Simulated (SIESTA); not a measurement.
## Mg2Ge under changes of volume

One of the cells (21.621 Å³/atom); the others are scaled copies at fixed shape and fractional positions:

```
Ge Mg
1.0
     0.00000    3.18900    3.18900
     3.18900    0.00000    3.18900
     3.18900    3.18900    0.00000
Ge Mg
1 2
Cartesian
  0.0000 0.0000 0.0000
  4.7835 4.7835 4.7835
  1.5945 1.5945 1.5945
```

- Program: SIESTA 5.4.2
- Functional: PBEsol
- Potentials or basis: PseudoDojo 0.4 standard (PBEsol files)
- Basis: DZP (energy shift 0.003 Ry; two zetas on semicore shells)
- Grid cutoff: 800 Ry
- Energy shift: 0.003 Ry
- k mesh: 7 × 7 × 7
- Occupations: fermi-dirac, width 0.05 eV
- Spin: no spin polarisation

```csv
volume (Å³/atom),energy over the lowest point (meV/atom),pressure (GPa),gap on the mesh (eV)
20.324,18.38,4.1,0.10
20.756,8.99,2.8,0.12
21.188,3.00,1.6,0.14
21.621,0.14,0.5,0.16
22.053,0.00,-0.4,0.18
22.486,?,?,?
22.918,6.82,-2.1,0.22
```

Problem. What does the run at 22.486 Å³/atom give?

Solution. Energy over the lowest point 2.28 meV/atom; pressure -1.3 GPa; gap on the mesh 0.20 eV.

Worked out: A Birch-Murnaghan fit of order 3 (a polynomial in V^(-2/3)) to the other rows has its minimum at 21.86 Å³/atom with B0 = V·E''(V) = 48 GPa and B' = 4.8. It gives 2.32 meV/atom at 22.486 Å³/atom, against the run's 2.28, and -dE/dV = -1.3 GPa, against -1.3. A straight line through the other rows of the gap, of slope 0.999 eV per unit of ln V, gives 0.20 eV, against the run's 0.20.

Energies are extrapolated to zero smearing.

Caveats: an odd mesh through Γ misses points on the zone boundary, where band edges often lie; the basis of atomic orbitals isn't converged, which shifts pressures, moduli and gaps. Spin-orbit coupling on Ge is left out.

Timing: 7 timed runs behind this (PBEsol single point; inputs of 3 atoms) needed 36 to 42 s of wall time each (median 39 s), on one thread of Arm Neoverse V2. Launch command of the longest: `siesta < Mg2Ge.fdf > Mg2Ge.out 2>&1`. The hosts were shared with other jobs.
